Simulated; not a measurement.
NMR crystallography of KBr with Mg replacing K: given against relaxed positions

Start: a supercell of KBr (CsCl type, Pm-3m) built from a Materials Project structure (computed, not necessarily an observed phase), with all atoms left at the host's positions.

Space group Fm-3m (No. 225); a = 16.1740 Å.

```csv
site,Wyckoff,site symmetry,x,y,z
Mg,4a,m-3m,0.0000,0.0000,0.0000
K2,24d,m.mm,0.0000,0.2500,0.2500
K5,8c,-43m,0.2500,0.2500,0.2500
K8,24e,4m.m,0.2500,0.5000,0.5000
K12,4b,m-3m,0.5000,0.5000,0.5000
Br17,32f,.3m,0.1250,0.1250,0.1250
Br21,32f,.3m,0.3750,0.3750,0.3750
```

One atom of each set is listed; the run and its k-mesh use a cell of 32 atoms with edges of 11.44, 11.44, 11.44 Å.

Computed with an electronic-structure code: DFT, PBE, plane waves and PAW, scalar-relativistic, 420 eV cutoff, Γ-centred 2×2×2 k-points, Fermi–Dirac smearing 0.01 eV, cell charge +1.

The largest force at the start is 0.63 eV/Å. Relaxing the ions at fixed cell moves them by 0.326 Å at most (atom 32, Br) and 0.171 Å rms.

```
site  moved (Å)             first shell before                        first shell after  V_zz before (10²¹ V/m²)  η before
  Mg      0.000                 8 Br at 3.50 Å                           8 Br at 3.18 Å                     0.00         –
  K2      0.000                 8 Br at 3.50 Å  8 Br at 3.47–3.62 Å; also 6 K at 4.04 Å                    -0.29      0.55
  K8      0.007                 8 Br at 3.50 Å                      8 Br at 3.41–3.53 Å                    0.020      0.00
Br17      0.326  1 Mg at 3.50 Å, 7 K at 3.50 Å       1 Mg at 3.18 Å, 7 K at 3.41–3.83 Å                    12.76      0.00
Br21      0.104                  8 K at 3.50 Å                       8 K at 3.40–3.61 Å                     0.25      0.00
```

Q: How do the gradients change?

A: 

```json
{"site": "Mg", "V_zz after": "0.00", "η after": "–", "change of V_zz": "0.00"}
{"site": "K2", "V_zz after": "-0.40", "η after": "0.02", "change of V_zz": "-0.11"}
{"site": "K8", "V_zz after": "-0.25", "η after": "0.00", "change of V_zz": "-0.27"}
{"site": "Br17", "V_zz after": "10.57", "η after": "0.00", "change of V_zz": "-2.19"}
{"site": "Br21", "V_zz after": "1.35", "η after": "0.00", "change of V_zz": "+1.10"}
```

The largest change of V_zz is on Br17, from 12.76 to 10.57. Small gradients that grow severalfold: Br21 (0.25 to 1.35). In per cent, |V_zz| changes by -17 on Br (all sites that start above 0.5). Where |V_zz| stays above 0.1, η moves most on K2, from 0.55 to 0.02. V_zz changes sign on K8 (same axis). Other sites without a gradient aren't listed.

The defect repeats with the cell of 32 atoms, so it feels its images: sites between two images don't show the values beside a lone defect, and zeros or small values of η there can come from the images' arrangement. A uniform background compensates the cell's charge.
Before: The neighbours have not yet relaxed around the defect (largest force 0.63 eV/Å), so a real crystal will differ.
After: The relaxation keeps the site symmetry m-3m of the start, so the impurity can't leave its site; a start off the site could end lower.

Time and hardware: of two timed runs behind this (inputs of 32 atoms), the shorter took 59 s of wall time and the longer 2.8 min, on one thread of Arm Neoverse V1. Launch command: `dft run input.yaml --threads 1 --pin off --max-ram 3072MiB --backend cpu --events-out ev --progress --plain --runs-dir out`. The machines were shared, and the program was a development build.
